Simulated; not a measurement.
# TlCl: what the functional changes

How much do pressure and electronic structure of TlCl hang on the functional? The cell is held and solved under LDA, PBEsol, r²SCAN. Some runs scale the volume too.

The COD entry's cell or inner coordinates are ideal or old and differ from later refinements, so a difference from it is no clean test against experiment.

Program: an electronic-structure code. Level of theory: DFT, scalar-relativistic, functionals as named in each step. These are calculated values, not measurements.

## 1. The structure to begin with

The structure is cubic, space group Pm-3m (No. 221). The conventional cell has a = 3.834 Å, b = 3.834 Å, c = 3.834 Å, α = 90.00°, β = 90.00°, γ = 90.00°. Around Tl (site symmetry m-3m) lie 8 Cl at 3.32 Å. Cl (site symmetry m-3m) is surrounded by 8 Tl at 3.32 Å.

As a file:

```
CELL_PARAMETERS angstrom
3.83400 0.00000 0.00000
0.00000 3.83400 0.00000
0.00000 0.00000 3.83400
ATOMIC_POSITIONS crystal
Tl 0.00000 0.00000 0.00000
Cl 0.50000 0.50000 0.50000
```

Atoms are numbered in the order of the input: Tl1, Cl2.

## 2. LDA, LAPW

File input.yaml:

```yaml
crystal:
  lattice:
    - [3.834, 0.0, 0.0]
    - [0.0, 3.834, 0.0]
    - [0.0, 0.0, 3.834]
  atoms:
    - { symbol: Tl, position: [0.0, 0.0, 0.0] }
    - { symbol: Cl, position: [0.5, 0.5, 0.5] }
kpoints:
  mp_grid: { grid: [8, 8, 8] }
  band_path:
    path:
      - [0.0, 0.0, 0.0]
      - [0.0, 0.5, 0.0]
      - [0.5, 0.5, 0.0]
      - [0.0, 0.0, 0.0]
      - [0.5, 0.5, 0.5]
      - [0.0, 0.5, 0.0]
      - [0.5, 0.5, 0.5]
      - [0.5, 0.5, 0.0]
    npoints: 5
scf:
  occupations: { method: fermi_dirac, width: 0.02 }
hamiltonian:
  xc: lda
  pseudopotentials: { kind: all_electron, lapw: { basis_error: 0.001 } }
output:
  forces: true
  stress: true
  eigenvalues: true
```

## 3. LDA, PAW

input.yaml: that of step 2 with these lines changed.

```diff
@@ -25,3 +25,3 @@
   xc: lda
-  pseudopotentials: { kind: all_electron, lapw: { basis_error: 0.001 } }
+  pseudopotentials: { kind: paw }
 output:
@@ -30 +30,2 @@
   eigenvalues: true
+  efg: { contact_densities: true }
```

## 4. LDA, LAPW, volume × 1.04

File input.yaml:

```yaml
crystal:
  lattice:
    - [3.8844531542, 0.0, 0.0]
    - [0.0, 3.8844531542, 0.0]
    - [0.0, 0.0, 3.8844531542]
  atoms:
    - { symbol: Tl, position: [0.0, 0.0, 0.0] }
    - { symbol: Cl, position: [0.5, 0.5, 0.5] }
kpoints:
  mp_grid: { grid: [8, 8, 8] }
scf:
  occupations: { method: fermi_dirac, width: 0.02 }
hamiltonian:
  xc: lda
  pseudopotentials: { kind: all_electron, lapw: { basis_error: 0.001 } }
output:
  forces: true
  stress: true
  eigenvalues: true
```

## 5. LDA, PAW, volume × 1.04

input.yaml: that of step 4 with these lines changed.

```diff
@@ -14,3 +14,3 @@
   xc: lda
-  pseudopotentials: { kind: all_electron, lapw: { basis_error: 0.001 } }
+  pseudopotentials: { kind: paw }
 output:
@@ -19 +19,2 @@
   eigenvalues: true
+  efg: { contact_densities: true }
```

## 6. PBEsol, LAPW

File input.yaml:

```yaml
crystal:
  lattice:
    - [3.834, 0.0, 0.0]
    - [0.0, 3.834, 0.0]
    - [0.0, 0.0, 3.834]
  atoms:
    - { symbol: Tl, position: [0.0, 0.0, 0.0] }
    - { symbol: Cl, position: [0.5, 0.5, 0.5] }
kpoints:
  mp_grid: { grid: [8, 8, 8] }
  band_path:
    path:
      - [0.0, 0.0, 0.0]
      - [0.0, 0.5, 0.0]
      - [0.5, 0.5, 0.0]
      - [0.0, 0.0, 0.0]
      - [0.5, 0.5, 0.5]
      - [0.0, 0.5, 0.0]
      - [0.5, 0.5, 0.5]
      - [0.5, 0.5, 0.0]
    npoints: 5
scf:
  occupations: { method: fermi_dirac, width: 0.02 }
hamiltonian:
  xc: pbesol
  pseudopotentials: { kind: all_electron, lapw: { basis_error: 0.001 } }
output:
  forces: true
  stress: true
  eigenvalues: true
```

## 7. PBEsol, PAW

input.yaml: that of step 6 with these lines changed.

```diff
@@ -25,3 +25,3 @@
   xc: pbesol
-  pseudopotentials: { kind: all_electron, lapw: { basis_error: 0.001 } }
+  pseudopotentials: { kind: paw }
 output:
@@ -30 +30,2 @@
   eigenvalues: true
+  efg: { contact_densities: true }
```

## 8. PBEsol, LAPW, volume × 0.96

File input.yaml:

```yaml
crystal:
  lattice:
    - [3.7821828372, 0.0, 0.0]
    - [0.0, 3.7821828372, 0.0]
    - [0.0, 0.0, 3.7821828372]
  atoms:
    - { symbol: Tl, position: [0.0, 0.0, 0.0] }
    - { symbol: Cl, position: [0.5, 0.5, 0.5] }
kpoints:
  mp_grid: { grid: [8, 8, 8] }
scf:
  occupations: { method: fermi_dirac, width: 0.02 }
hamiltonian:
  xc: pbesol
  pseudopotentials: { kind: all_electron, lapw: { basis_error: 0.001 } }
output:
  forces: true
  stress: true
  eigenvalues: true
```

## 9. PBEsol, PAW, volume × 0.96

input.yaml: that of step 8 with these lines changed.

```diff
@@ -14,3 +14,3 @@
   xc: pbesol
-  pseudopotentials: { kind: all_electron, lapw: { basis_error: 0.001 } }
+  pseudopotentials: { kind: paw }
 output:
@@ -19 +19,2 @@
   eigenvalues: true
+  efg: { contact_densities: true }
```

## 10. r²SCAN, LAPW

File input.yaml:

```yaml
crystal:
  lattice:
    - [3.834, 0.0, 0.0]
    - [0.0, 3.834, 0.0]
    - [0.0, 0.0, 3.834]
  atoms:
    - { symbol: Tl, position: [0.0, 0.0, 0.0] }
    - { symbol: Cl, position: [0.5, 0.5, 0.5] }
kpoints:
  mp_grid: { grid: [8, 8, 8] }
  band_path:
    path:
      - [0.0, 0.0, 0.0]
      - [0.0, 0.5, 0.0]
      - [0.5, 0.5, 0.0]
      - [0.0, 0.0, 0.0]
      - [0.5, 0.5, 0.5]
      - [0.0, 0.5, 0.0]
      - [0.5, 0.5, 0.5]
      - [0.5, 0.5, 0.0]
    npoints: 5
scf:
  occupations: { method: fermi_dirac, width: 0.02 }
hamiltonian:
  xc: r2scan
  pseudopotentials: { kind: all_electron, lapw: { basis_error: 0.001 } }
output:
  forces: true
  stress: true
  eigenvalues: true
```

## 11. r²SCAN, PAW

input.yaml: that of step 10 with these lines changed.

```diff
@@ -25,3 +25,3 @@
   xc: r2scan
-  pseudopotentials: { kind: all_electron, lapw: { basis_error: 0.001 } }
+  pseudopotentials: { kind: paw }
 output:
@@ -30 +30,2 @@
   eigenvalues: true
+  efg: { contact_densities: true }
```

(Steps that only read results are left out.)

Q: Predict the outcome of this session. Wanted: pressure, LDA; pressure, PBEsol; pressure, r²SCAN; pressure, LDA, LAPW, volume × 1.04; pressure, PBEsol, LAPW, volume × 0.96; gap, LDA; gap, PBEsol; gap, r²SCAN.

The runs gave:

```
                             quantity      value
                 pressure, LDA (LAPW)  -3.15 GPa
              pressure, PBEsol (LAPW)  -1.34 GPa
              pressure, r²SCAN (LAPW)   0.10 GPa
   pressure, LDA, LAPW, volume × 1.04  -3.85 GPa
pressure, PBEsol, LAPW, volume × 0.96  -0.30 GPa
                             gap, LDA    1.86 eV
                          gap, PBEsol    1.93 eV
                          gap, r²SCAN    2.50 eV
```

**Reading.** At the same cell the pressure rises in the order LDA (-3.2 GPa) < PBEsol (-1.3 GPa) < r²SCAN (0.1 GPa) (LAPW): the lower it is, the smaller the cell that the functional wants. Gaps: LDA 1.86, PBEsol 1.93, r²SCAN 2.50 eV. These are Kohn-Sham gaps without spin-orbit coupling, though the cell holds Tl, where it can shift gaps by tenths of an eV. A straight line through the two PBEsol volumes puts zero pressure near 26.73 Å³/atom. Over the pairs set side by side here (LDA, LDA, PBEsol, PBEsol, r²SCAN), PAW stays within 0.01 GPa of LAPW. Spin-orbit coupling is left out, though the cell holds Tl; in elements this heavy it can shift bands and gaps by tenths of an eV.

Timing: 10 timed runs behind this (inputs of 2 atoms) took 2.4 to 8.7 s of wall time each (median 5.2 s), on one thread (processor not recorded). The program was a development build.
